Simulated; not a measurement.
Runs of the program on NiS (Millerite). The structure is trigonal, space group R3m (No. 160). The conventional cell has a = 9.619 Å, b = 9.619 Å, c = 3.150 Å, α = 90.00°, β = 90.00°, γ = 120.00°. Ni (site symmetry m) is surrounded by 5 S at 2.26 to 2.38 Å and 2 Ni at 2.53 Å. S (site symmetry m) has 5 Ni at 2.26 to 2.38 Å as nearest neighbours.

```tsv
spin	k mesh	gap on the mesh (eV)	pressure (GPa)	moment (μB)	largest force (eV/Å)
collinear, ferromagnetic start	9 × 9 × 9	none	-1.3	0.00	0.10
collinear, ferrimagnetic start	9 × 9 × 9	none	-1.3	0.00	0.10
off	9 × 9 × 9	none	-1.3	-	0.10
collinear, antiferromagnetic start	9 × 9 × 9	none	-1.3	0.00	0.10
collinear, random start	9 × 9 × 9	none	-1.3	0.00	0.10
non-collinear, random start	7 × 7 × 7	none	(a)	0.00	0.08
```

Alike in all rows: task single point; level PBE; potentials or basis built-in PAW; cell as given; cutoff (eV) 420; smearing fermi-dirac 0.05 eV.

Question: Estimate the missing entries.

Answer: (a) -1.2.

Caveats: the starting moments weren't kept (some runs).

A gap of «none» marks a metal or a gap under the smearing width.

Timing: 6 timed runs behind this (PBE single point; inputs of 6 atoms) needed 6 s to 2.9 min of wall time each (median 1.7 min), on 2 threads of AMD EPYC 9R45 (Zen 5). The hosts were shared, and the program was a development build.
